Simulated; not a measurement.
TiCo2: course of a relaxation

These are results of an electronic-structure code, DFT PBE, scalar-relativistic, plane waves, PAW, not measurements. (420 eV cutoff, 10×10×10 k-mesh, Gaussian smearing of 0.10 eV, collinear spin)

What was changed: biaxial strain in the a-b plane, c and atoms relaxed: -2.0 %.

The starting moments were lost, and the run ended without a moment.

Command:

```bash
dft run input.yaml --threads 1 --pin off --max-ram 2560MiB --backend cpu --events-out ev --progress --plain --runs-dir out
```

Input:

```yaml
crystal:
  lattice:
    - [0.0, 3.2621014708, 3.2621014708]
    - [3.2621014708, 0.0, 3.2621014708]
    - [3.3331132035, 3.3331132035, -0.0710117327]
  atoms:
    - { symbol: Ti, position: [0.5003102033, 0.5003102033, 0.49906939], spin: -0.29 }
    - { symbol: Ti, position: [0.7496897967, 0.7496897967, 0.75093061], spin: -0.29 }
    - { symbol: Co, position: [0.125, 0.125, 0.125], spin: 0.76 }
    - { symbol: Co, position: [0.625, 0.125, 0.125], spin: 0.76 }
    - { symbol: Co, position: [0.125, 0.125, 0.625], spin: 0.76 }
    - { symbol: Co, position: [0.125, 0.625, 0.125], spin: 0.76 }
basis:
  ecutwfc: 420
kpoints:
  mp_grid: { grid: [10, 10, 10] }
hamiltonian:
  xc: pbe
scf:
  occupations: { method: gaussian, width: 0.1 }
output:
  forces: true
  stress: true
  eigenvalues: true
  populations: true
magnetization:
  spin_polarized: true
relax:
  adjacent_minimum: "off"
  f_tol: 0.008
  max_steps: 40
  cell: { stress_tol: 0.015, fix: [a, b, gamma] }
```

F is the free energy. Steps run on the plane waves of an earlier cell, but the last one, and at times one on the way, on a freshly chosen basis, so a repeated geometry can differ a little in energy. The held parts of the cell keep their stress, so P needn't end at zero.

Steps:

```tsv
step	F − F(1) (eV)	largest force component (eV/Å)	V (Å³/atom)	P (GPa)
1	0.0000	0.036	11.949	4.56
2	-0.0014	0.004	11.919	5.09
3	-0.0016	0.003	11.909	5.27
4	-0.0016	0.000	11.908	5.29
5	-0.0014	0.000	11.908	5.29
```

Relaxed structure:

```
CELL_PARAMETERS angstrom
0.00000 3.26210 3.26210
3.26210 0.00000 3.26210
3.32542 3.32542 -0.06332
ATOMIC_POSITIONS crystal
Ti 0.50073 0.50073 0.49780
Ti 0.74927 0.74927 0.75220
Co 0.12500 0.12500 0.12500
Co 0.62500 0.12500 0.12500
Co 0.12500 0.12500 0.62500
Co 0.12500 0.62500 0.12500
```

It takes space group R-3m (No. 166, trigonal). The conventional cell has a = 4.613 Å, b = 4.613 Å, c = 11.629 Å, α = 90.00°, β = 90.00°, γ = 120.00°. Around Ti (site symmetry 3m) lie 12 Co at 2.71 to 2.77 Å and 4 Ti at 2.84 to 2.89 Å. Around Co (site symmetry 2/m) lie 6 Co at 2.31 to 2.35 Å. Around Co (site symmetry -3m) lie 6 Co at 2.35 Å.

The run converged. The run took 5.3 min on 1 thread of Intel(R) Xeon(R) 6975P-C (Granite Rapids), with other jobs on the host, peak memory 0.97 GiB.